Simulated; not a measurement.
**Rb3Sb: pressure against volume**

Rb3Sb, P6_3/mmc, a = 6.421 Å, c = 11.376 Å. The structure is a Materials Project entry; whether it is the stable form wasn't checked. The program: PBE, PAW, 420 eV, Γ-centred 6×6×4 mesh on 8 atoms, Gaussian smearing 0.01 eV; no spin polarisation. Shape and atoms are relaxed at each volume; pressure is positive in compression.

```
V (Å³/atom) P (GPa)
     44.680        ?
     46.203     1.16
     47.726     0.71
     49.250     0.34
     50.773     0.01
     52.296    -0.27
     53.819    -0.50
     55.850    -0.76
```

Task: Take V0 = 50.773 Å³/atom, count pressures from its P0 = 0.01 GPa, fit the third-order Birch–Murnaghan form to the other rows, and predict the missing pressure.

Result: With the Eulerian strain f = ½[(V0/V)^(2/3) − 1] and y = (P − P0)/[3f(1 + 2f)^(5/2)], the form is the line y = B0 + 1.5 B0 (B0′ − 4) f. Rows (f, y): 0.03245, 10.09; 0.02106, 9.99; 0.01026, 10.19; -0.00976, 10.05; -0.01905, 9.83; -0.03078, 9.77. Means f = 0.0006967, y = 9.9867; Σ(Δf)² = 0.003004, ΣΔfΔy = 0.01454; the slope is their ratio. y = 9.983 + 4.841 f GPa, so B0 = 10.0 GPa and B0′ = 4 + 2 × (4.841)/(3 × 9.983) = 4.32. At V = 44.680, f = 0.04448, y = 10.198 and P = 1.69 GPa. The run gave 1.68 GPa, so the fit is 0.01 GPa too high, a small miss on the scale of the series.

Wall times with 8 atoms in the input, where recorded: PBE fixed-volume relaxation (7 runs), 39 to 60 s each; PBE cell relaxation, 63 s. They ran on 2 threads of Arm Neoverse V1. Launch command: `dft run input.yaml --threads 2 --pin off --max-ram 5120MiB --backend cpu --events-out ev --progress --plain --runs-dir out`. This isn't a like-for-like benchmark. The hosts were shared, and the program was a development build.
